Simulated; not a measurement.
Crystal: LaTe.

```
CELL_PARAMETERS angstrom
0.00000 3.21800 3.21800
3.21800 0.00000 3.21800
3.21800 3.21800 0.00000
ATOMIC_POSITIONS crystal
La 0.00000 0.00000 0.00000
Te 0.50000 0.50000 0.50000
```

Base run:

- Program: an electronic-structure code
- Functional: r2SCAN
- Potentials or basis: built-in PAW
- Cutoff: 500 eV (not typed: the program's choice for these potentials)
- k mesh: 7 × 7 × 7
- Occupations: fermi-dirac, width 0.05 eV
- Spin: no spin polarisation

Its results: band gap on the k mesh none (metal or under the smearing width); pressure 1.7 GPa.

**Question.** After a change of settings the same cell gave: band gap on the k mesh none (metal or under the smearing width); pressure 2.5 GPa. Which change was it?
A. functional from r2SCAN to BLYP; cutoff from 500 eV (not typed: the program's choice for these potentials) to 420 eV (not typed: the program's choice for these potentials)
B. k mesh from 7 × 7 × 7 to 5 × 5 × 5; spin from no spin polarisation to spin-orbit coupling, no magnetisation; potential files from those of the base run to others of the same set
C. functional from r2SCAN to revPBE; cutoff from 500 eV (not typed: the program's choice for these potentials) to 420 eV (not typed: the program's choice for these potentials)

**Answer.** C.

Caveats: spin-orbit coupling is left out, which moves the levels of the heavy elements; the PAW data sets come from PBE, with cores solved anew for the run's functional, which leaves a small shift of forces and pressure; the magnetic or orbital state may not be the lowest (some runs).

Runs at the PBE level aren't shown here.

Timing: 7 timed runs behind this (inputs of 2 atoms) needed 1.1 to 74 s of wall time each (median 2.2 s), on 2 threads of Arm Neoverse V1 or Arm Neoverse V2. For example: BLYP band structure, 2.2 s; revPBE band structure, 2.2 s; r2SCAN band structure, 7 s; r2SCAN band structure with spin-orbit coupling, 74 s. Each time covers all that its run computed. The hosts were shared, so the times are rough. The program was a development build.
